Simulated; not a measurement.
AgBr:

```
Ag Br
1.0
     0.00000    2.87015    2.87015
     2.87015    0.00000    2.87015
     2.87015    2.87015    0.00000
Ag Br
1 1
Cartesian
  0.0000 0.0000 0.0000
  2.8702 2.8702 2.8702
```

```yaml
Program: an electronic-structure code
Task: relaxation of cell and atoms
Functional: LDA
Potentials_or_basis: built-in PAW
Cutoff: "420 eV (not typed: the program's choice for these potentials)"
k_mesh: 8 × 8 × 8
Occupations: fermi-dirac, width 0.05 eV
Spin: no spin polarisation
```

At the start: volume 23.64 Å³/atom.

Problem. Where does the relaxation end?

Solution. It ends after 5 steps and the volume is 21.77 Å³/atom (-7.9 %); space group Fm-3m (No. 225, to 0.05 Å).

Step by step:
```csv
step,energy change (eV),largest force (eV/Å),volume (Å³)
1,0.0000,0.0000,47.29
2,-0.0464,0.0000,42.19
3,-0.0544,0.0000,43.78
4,-0.0547,0.0000,43.54
5,-0.0540,0.0000,43.54
```

Final structure:
```xyz
2
Lattice="0.0000 2.7923 2.7923 2.7923 0.0000 2.7923 2.7923 2.7923 0.0000" Properties=species:S:1:pos:R:3 pbc="T T T"
Ag    0.0000    0.0000    0.0000
Br    2.7923    2.7923    2.7923
```

Caveat: the plane-wave basis is chosen anew once the cell has moved, so the energies of steps on either side of that aren't comparable; the PAW data sets come from PBE, with cores solved anew for the run's functional, which leaves a small shift of forces and pressure.

Timing: the LDA cell relaxation behind this (2 atoms in its input) took 3.1 s on 2 threads of Arm Neoverse V1, with a peak memory of 0.31 GiB. The command was `dft run input.yaml --threads 2 --pin off --max-ram 5632MiB --backend cpu --events-out ev --progress --plain --runs-dir out`. The host was shared with other jobs. The program was a development build.
